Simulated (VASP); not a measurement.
# BaO (P1) in VASP: convergence with ENCUT

Aim: find how far ENCUT must go before the results for BaO settle, at r2SCAN. This setting moves, with any that are tied to it; all else stays.

Everything below comes from runs of VASP 6.6.1. Logs are shortened: lines on timing, memory, paths and dates and some standing lists are left out, and cuts for length are marked.

### 1 The cell of the first run

The typed cell holds 2 atoms: a = 3.889 Å, b = 3.889 Å, c = 3.889 Å, α = 60.00°, β = 60.00°, γ = 60.00°.

The cell isn't the ideal one: atoms moved at random, drawn with an rms of 0.02 Å.

### 2 With ENCUT 200 eV

File INCAR:

```
PREC = Accurate
ENCUT = 200
EDIFF = 1E-6
ISMEAR = 0
SIGMA = 0.02
LREAL = F
LASPH = T
NELM = 100
ALGO = Normal
ISIF = 2
LWAVE = F
LCHARG = F
METAGGA = R2SCAN
LMIXTAU = T
NBANDS = 15
```

File KPOINTS:

```
Automatic mesh
0
Gamma
  6 6 6
```

File POSCAR:

```
BaO
1.0
    0.0000000000      2.7500000000      2.7500000000
    2.7500000000      0.0000000000      2.7500000000
    2.7500000000      2.7500000000      0.0000000000
Ba O
1 1
Direct
   -0.0047280000      0.0021960000      0.0044640000
    0.4970910000      0.5056410000      0.4986510000
```

Potentials or basis: VASP PAW PBE potentials, release 64 (Ba_sv, O).

Started as:

```console
$ cat potpaw_PBE.64/Ba_sv/POTCAR potpaw_PBE.64/O/POTCAR > POTCAR
$ mpirun -np 1 vasp_std > vasp.out
```

OUTCAR:

```text
PREC = Accurate
   ENCUT = 200
   EDIFF = 1E-6
   ISMEAR = 0
   LREAL = F
   LASPH = T
   NELM = 100
   ISIF = 2
   METAGGA = R2SCAN

 Found    112 irreducible k-points:

 Following reciprocal coordinates:
            Coordinates               Weight
  0.000000  0.000000  0.000000      1.000000
  0.166667  0.000000  0.000000      2.000000
  0.000000  0.166667  0.000000      2.000000
  0.000000  0.000000  0.166667      2.000000
  0.166667  0.166667  0.166667      2.000000
  0.333333  0.000000  0.000000      2.000000
   k-points           NKPTS =    112   k-points in BZ     NKDIM =    112   number of bands    NBANDS=     15
   number of dos      NEDOS =    301   number of ions     NIONS =      2
   total plane-waves  NPLWV =   5832
   dimension x,y,z NGX =    18 NGY =   18 NGZ =   18
   dimension x,y,z NGXF=    36 NGYF=   36 NGZF=   36
   ions per type =               1   1
   NGX,Y,Z   is equivalent  to a cutoff of   7.69,  7.69,  7.69 a.u.
   NGXF,Y,Z  is equivalent  to a cutoff of  15.39, 15.39, 15.39 a.u.
 SYSTEM =  unknown system
   PREC   = accura    normal or accurate (medium, high low for compatibility)
   ISTART =      0    job   : 0-new  1-cont  2-samecut
   ICHARG =      2    charge: 1-file 2-atom 10-const
   ISPIN  =      1    spin polarized calculation?
   LNONCOLLINEAR =      F non collinear calculations
   LSORBIT =      F    spin-orbit coupling
   LASPH  =      T    aspherical Exc in radial PAW
   ENCUT  =  200.0 eV  14.70 Ry    3.83 a.u.   4.48  4.48  4.48*2*pi/ulx,y,z
   NELM   =    100;   NELMIN=  2; NELMDL= -5     # of ELM steps
   EDIFF  = 0.1E-05   stopping-criterion for ELM
   LREAL  =      F    real-space projection
   EDIFFG = 0.1E-04   stopping-criterion for IOM
   NSW    =      0    number of steps for IOM
   IBRION =     -1    ionic relax: 0-MD 1-quasi-New 2-CG
   NFREE  =      0    steps in history (QN), initial steepest desc. (CG)
   ISIF   =      2    stress and relaxation
   ISYM   =      2    0-nonsym 1-usesym 2-fastsym
   POTIM  = 0.5000    time-step for ionic-motion
   TEBEG  =    0.0;   TEEND  =   0.0 temperature during run
   PSTRESS=    0.0 pullay stress
   NELECT =      16.0000    total number of electrons
   NUPDOWN=      -1.0000    fix difference up-down
   EMIN   =  10.00;   EMAX   =-10.00  energy-range for DOS
   EFERMI =   0.00;   METHOD = LEGACY
   ISMEAR =     0;   SIGMA  =   0.02  broadening in eV -4-tet -1-fermi 0-gaus
   EFERMI_NEDOS =   21; number of points for ismear=-14 and -15
   IALGO  =     38    algorithm
   IMIX   =      4    mixing-type and parameters
     AMIX     =   0.40;   BMIX     =  1.00
     AMIX_MAG =   1.60;   BMIX_MAG =  1.00
  volume/ion in A,a.u.               =      20.80       140.34
  Fermi-wavevector in a.u.,A,eV,Ry     =   1.190617  2.249940 19.287200  1.417569
  Thomas-Fermi vector in A             =   2.326698
   LORBIT       =      0    0 simple, 1 ext, 2 COOP (PROOUT), +10 PAW based schemes
   METAGGA = R2SCAN    functional components
   LHFCALC =     F    Hartree Fock is set to
   AEXX    =    0.0000 exact exchange contribution
   IVDW    =     0    specifies the selected vdW correction
   LEPSILON=     F    determine dielectric tensor
   LRPA    =     F    only Hartree local field effects (RPA)
 non-spin polarized calculation
 Gauss-broadening in eV      SIGMA  =   0.02
  energy-cutoff  :      200.00
  volume of cell :       41.59
 maximum number of plane-waves:       283
 NGX is ok and might be reduce to    18
   NGX =  9   NGY =  9   NGZ =  9

 number of electron      16.0000039 magnetization

 Free energy of the ion-electron system (eV)
  ---------------------------------------------------
  ext. energy  EPLUGINS =         0.00000000
  ---------------------------------------------------
  free energy    TOTEN  =       -38.22675535 eV

  energy without entropy =      -38.22675535  energy(sigma->0) =      -38.22675535

 E-fermi :   2.0113     XC(G=0): -10.2707

 val. band max:        1.8820432147   @ k =   0.5000   0.5000   0.0000
 cond. band min:       4.1046262038   @ k =   0.5000   0.5000   0.0000
 fundamental gap:      2.2225829891
 Fermi energy:         2.0112997125

 k-point     1 :       0.0000    0.0000    0.0000
  band No.  band energies     occupation
      1     -24.8187      2.00000
      2     -15.6551      2.00000
      3      -8.8485      2.00000
      4      -8.8484      2.00000
      5      -8.8482      2.00000
      6       1.0303      2.00000
      7       1.0307      2.00000
      8       1.0309      2.00000
      9       5.9144      0.00000
     10       6.9787      0.00000
     11       6.9795      0.00000
     12       6.9803      0.00000
     13       9.4747      0.00000
     14       9.4755      0.00000
     15      12.2689      0.00000

 k-point     2 :       0.1667    0.0000    0.0000
  band No.  band energies     occupation
      1     -24.7443      2.00000
      2     -15.7617      2.00000
      3      -8.9823      2.00000
      4      -8.8752      2.00000
      5      -8.8747      2.00000
      6       0.5920      2.00000
      7       0.8263      2.00000
      8       0.8276      2.00000
      9       6.6736      0.00000
     10       7.1364      0.00000
     11       7.5087      0.00000
     12       7.5099      0.00000
     13      10.2292      0.00000
     14      10.2299      0.00000
     15      13.9665      0.00000

 k-point     3 :       0.0000    0.1667    0.0000
  band No.  band energies     occupation
      1     -24.7443      2.00000
      2     -15.7617      2.00000
      3      -8.9822      2.00000
      4      -8.8753      2.00000
      5      -8.8747      2.00000
      6       0.5922      2.00000
      7       0.8264      2.00000
      8       0.8271      2.00000
      9       6.6737      0.00000
     10       7.1368      0.00000
     11       7.5086      0.00000
     12       7.5100      0.00000
     13      10.2291      0.00000
     14      10.2297      0.00000
     15      13.9666      0.00000

 k-point     4 :       0.0000    0.0000    0.1667
  band No.  band energies     occupation
      1     -24.7443      2.00000
      2     -15.7616      2.00000
      3      -8.9820      2.00000
      4      -8.8753      2.00000
      5      -8.8751      2.00000
      6       0.5927      2.00000
      7       0.8262      2.00000
      8       0.8264      2.00000
      9       6.6740      0.00000
     10       7.1376      0.00000
     11       7.5089      0.00000
     12       7.5095      0.00000
     13      10.2288      0.00000
     14      10.2294      0.00000
     15      13.9668      0.00000

 k-point     5 :       0.1667    0.1667    0.1667
  band No.  band energies     occupation
      1     -24.7443      2.00000
      2     -15.7617      2.00000
      3      -8.9823      2.00000
      4      -8.8751      2.00000
      5      -8.8747      2.00000
      6       0.5919      2.00000
      7       0.8263      2.00000
      8       0.8278      2.00000
      9       6.6735      0.00000
     10       7.1363      0.00000
     11       7.5088      0.00000
     12       7.5099      0.00000
     13      10.2292      0.00000
     14      10.2300      0.00000
     15      13.9665      0.00000

 k-point     6 :       0.3333    0.0000    0.0000
  band No.  band energies     occupation
      1     -24.5877      2.00000
      2     -16.0363      2.00000
      3      -9.2250      2.00000
      4      -8.9309      2.00000
      5      -8.9308      2.00000
      6       0.0176      2.00000
      7       0.2410      2.00000
      8       0.2423      2.00000
      9       6.9742      0.00000
     10       8.8055      0.00000
     11       8.8062      0.00000
     12       9.4699      0.00000
     13      11.8996      0.00000
     14      11.9004      0.00000
     15      16.4425      0.00000

 [... further k-points ...]
[... 5 lines left out ...]
  --------------------------------------------------------------------------------------
  -------------------------------------------------------------------------------------
  Total      -18.3470816    -18.3458863    -18.3444210     -0.0001419      0.0001287     -0.0000276
  in kB     -706.7234430   -706.6774021   -706.6209581     -0.0054642      0.0049581     -0.0010619
  external PRESSURE =    -706.6739344 kB  Pullay stress =       0.0000000 kB

 VOLUME and BASIS-vectors are now :
 -----------------------------------------------------------------------------
  energy-cutoff  :      200.00
  volume of cell :       41.59
      direct lattice vectors                 reciprocal lattice vectors
     0.000000000  2.750000000  2.750000000    -0.181818182  0.181818182  0.181818182
     2.750000000  0.000000000  2.750000000     0.181818182 -0.181818182  0.181818182
     2.750000000  2.750000000  0.000000000     0.181818182  0.181818182 -0.181818182

 POSITION                                       TOTAL-FORCE (eV/Angst)
 -----------------------------------------------------------------------------------
      0.01831      2.74927      2.74304        -0.006573     -0.014522      0.018143
      2.76180      2.73829      2.75751         0.006573      0.014522     -0.018143
 -----------------------------------------------------------------------------------
    total drift:                               -0.014710      0.008872     -0.002294

  FREE ENERGIE OF THE ION-ELECTRON SYSTEM (eV)
  ---------------------------------------------------
  free  energy   TOTEN  =       -38.2267553477 eV

  energy  without entropy=      -38.2267553477  energy(sigma->0) =      -38.22675535
```

Wall time 42 s (1 thread of Intel Xeon 6975P-C (Granite Rapids), shared host); peak memory 0.13 GiB.

What came out:

| Quantity | Value |
| --- | --- |
| Free energy | -38.2268 eV |
| Largest force | 0.024 eV/Å |
| Band gap on the k mesh | 2.22 eV, direct |

### 3 With ENCUT 250 eV

Edit INCAR of step 2 so:

```diff
@@ -1,3 +1,3 @@
 PREC = Accurate
-ENCUT = 200
+ENCUT = 250
 EDIFF = 1E-6
```

KPOINTS is that of step 2.

POSCAR is that of step 2.

Potentials or basis: VASP PAW PBE potentials, release 64 (Ba_sv, O).

Started as:

```console
$ cat potpaw_PBE.64/Ba_sv/POTCAR potpaw_PBE.64/O/POTCAR > POTCAR
$ mpirun -np 1 vasp_std > vasp.out
```

It took 50 s on 1 thread of Intel Xeon 6975P-C (Granite Rapids), shared host; peak memory 0.14 GiB.

Results:

- Free energy: -38.1478 eV
- Largest force: 0.024 eV/Å
- Band gap on the k mesh: 2.41 eV, direct

### 4 With ENCUT 300 eV

Edit INCAR of step 3 so:

```diff
@@ -1,3 +1,3 @@
 PREC = Accurate
-ENCUT = 250
+ENCUT = 300
 EDIFF = 1E-6
```

KPOINTS is that of step 3.

POSCAR is that of step 3.

Started as:

```console
$ cat potpaw_PBE.64/Ba_sv/POTCAR potpaw_PBE.64/O/POTCAR > POTCAR
$ mpirun -np 1 vasp_std > vasp.out
```

Wall time 50 s (1 thread of Intel Xeon 6975P-C (Granite Rapids), shared host); peak memory 0.16 GiB.

Results:

```
Free energy            : -37.9979 eV
Largest force          : 0.024 eV/Å
Band gap on the k mesh : 2.25 eV, direct
```

### 5 With ENCUT 350 eV

Edit INCAR of step 4 so:

```diff
@@ -1,3 +1,3 @@
 PREC = Accurate
-ENCUT = 300
+ENCUT = 350
 EDIFF = 1E-6
```

KPOINTS is that of step 4.

POSCAR is that of step 4.

Started as:

```console
$ cat potpaw_PBE.64/Ba_sv/POTCAR potpaw_PBE.64/O/POTCAR > POTCAR
$ mpirun -np 1 vasp_std > vasp.out
```

It took 53 s on 1 thread of Intel Xeon 6975P-C (Granite Rapids), shared host; peak memory 0.17 GiB.

Results:

| Quantity | Value |
| --- | --- |
| Free energy | -37.8702 eV |
| Largest force | 0.021 eV/Å |
| Band gap on the k mesh | 2.26 eV, direct |

### 6 With ENCUT 400 eV

Edit INCAR of step 5 so:

```diff
@@ -1,3 +1,3 @@
 PREC = Accurate
-ENCUT = 350
+ENCUT = 400
 EDIFF = 1E-6
```

KPOINTS is that of step 5.

POSCAR is that of step 5.

Potentials or basis: VASP PAW PBE potentials, release 64 (Ba_sv, O).

Started as:

```console
$ cat potpaw_PBE.64/Ba_sv/POTCAR potpaw_PBE.64/O/POTCAR > POTCAR
$ mpirun -np 1 vasp_std > vasp.out
```

It took 2.2 min on 1 thread of Intel Xeon 6975P-C (Granite Rapids), shared host; peak memory 0.2 GiB.

Results:

```
Free energy            : -37.8266 eV
Largest force          : 0.021 eV/Å
Band gap on the k mesh : 2.24 eV, direct
```

### 7 With ENCUT 450 eV

Edit INCAR of step 6 so:

```diff
@@ -1,3 +1,3 @@
 PREC = Accurate
-ENCUT = 400
+ENCUT = 450
 EDIFF = 1E-6
```

KPOINTS is that of step 6.

POSCAR is that of step 6.

Started as:

```console
$ cat potpaw_PBE.64/Ba_sv/POTCAR potpaw_PBE.64/O/POTCAR > POTCAR
$ mpirun -np 1 vasp_std > vasp.out
```

It took 2.2 min on 1 thread of Intel Xeon 6975P-C (Granite Rapids), shared host; peak memory 0.2 GiB.

What came out:

| Property | Result |
| --- | --- |
| Free energy | -37.8090 eV |
| Largest force | 0.021 eV/Å |
| Band gap on the k mesh | 2.23 eV, direct |

### 8 With ENCUT 500 eV

Edit INCAR of step 7 so:

```diff
@@ -1,3 +1,3 @@
 PREC = Accurate
-ENCUT = 450
+ENCUT = 500
 EDIFF = 1E-6
```

KPOINTS is that of step 7.

POSCAR is that of step 7.

Started as:

```console
$ cat potpaw_PBE.64/Ba_sv/POTCAR potpaw_PBE.64/O/POTCAR > POTCAR
$ mpirun -np 1 vasp_std > vasp.out
```

Run time: 2.3 min. Hardware: 1 thread of Intel Xeon 6975P-C (Granite Rapids), shared host; peak memory 0.21 GiB.

Results:

* Free energy: -37.8050 eV
* Pressure: 3.7 GPa
* Largest force: 0.021 eV/Å
* Band gap on the k mesh: 2.23 eV, direct

### 9 With ENCUT 600 eV

Edit INCAR of step 8 so:

```diff
@@ -1,3 +1,3 @@
 PREC = Accurate
-ENCUT = 500
+ENCUT = 600
 EDIFF = 1E-6
```

KPOINTS is that of step 8.

POSCAR is that of step 8.

Potentials or basis: VASP PAW PBE potentials, release 64 (Ba_sv, O).

Started as:

```console
$ cat potpaw_PBE.64/Ba_sv/POTCAR potpaw_PBE.64/O/POTCAR > POTCAR
$ mpirun -np 1 vasp_std > vasp.out
```

Run time: 2.2 min. Hardware: 1 thread of Intel Xeon 6975P-C (Granite Rapids), shared host; peak memory 0.24 GiB.

What came out:

* Free energy: -37.8072 eV
* Pressure: 3.7 GPa
* Largest force: 0.021 eV/Å
* Band gap on the k mesh: 2.23 eV, direct

### 10 With ENCUT 800 eV

Edit INCAR of step 9 so:

```diff
@@ -1,3 +1,3 @@
 PREC = Accurate
-ENCUT = 600
+ENCUT = 800
 EDIFF = 1E-6
```

KPOINTS is that of step 9.

POSCAR is that of step 9.

Started as:

```console
$ cat potpaw_PBE.64/Ba_sv/POTCAR potpaw_PBE.64/O/POTCAR > POTCAR
$ mpirun -np 1 vasp_std > vasp.out
```

Wall time 3.8 min (1 thread of Intel Xeon 6975P-C (Granite Rapids), shared host); peak memory 0.3 GiB.

The run converged. Its results:

| Item | Value |
| --- | --- |
| Free energy | -37.8104 eV |
| Pressure | 3.8 GPa |
| Largest force | 0.021 eV/Å |
| Band gap on the k mesh | 2.24 eV, direct |

### 11 Summary

```
 ENCUT  energy less the tightest run, at zero smearing (meV/atom)  largest force (eV/Å)  gap on the mesh (eV)  SCF cycles  CPU time (s)  peak memory (GiB)
200 eV                                                    -208.15                 0.024                 2.223          20            42               0.13
250 eV                                                    -168.68                 0.024                 2.412          19            50               0.14
300 eV                                                     -93.74                 0.024                 2.245          19            50               0.16
350 eV                                                     -29.85                 0.021                 2.262          19            53               0.17
400 eV                                                      -8.08                 0.021                 2.237          19           130                0.2
450 eV                                                       0.73                 0.021                 2.235          19           130                0.2
500 eV                                                       2.75                 0.021                 2.233          19           140               0.21
600 eV                                                       1.62                 0.021                 2.234          19           130               0.24
800 eV                                                       0.00                 0.021                 2.236          19           230                0.3
```

Against the tightest run, the largest force stays within 0.005 eV/Å from 200 eV on; the gap on the mesh stays within 0.01 eV from 400 eV on. Not settled before the last step: the energy (to 1 meV/atom). The tightest run that finished is the yardstick and may itself not be fully converged.

Caveats: the PAW data sets were made with another functional, which shifts forces and pressure a little; spin-orbit coupling is left out, which moves the levels of the heavy elements.
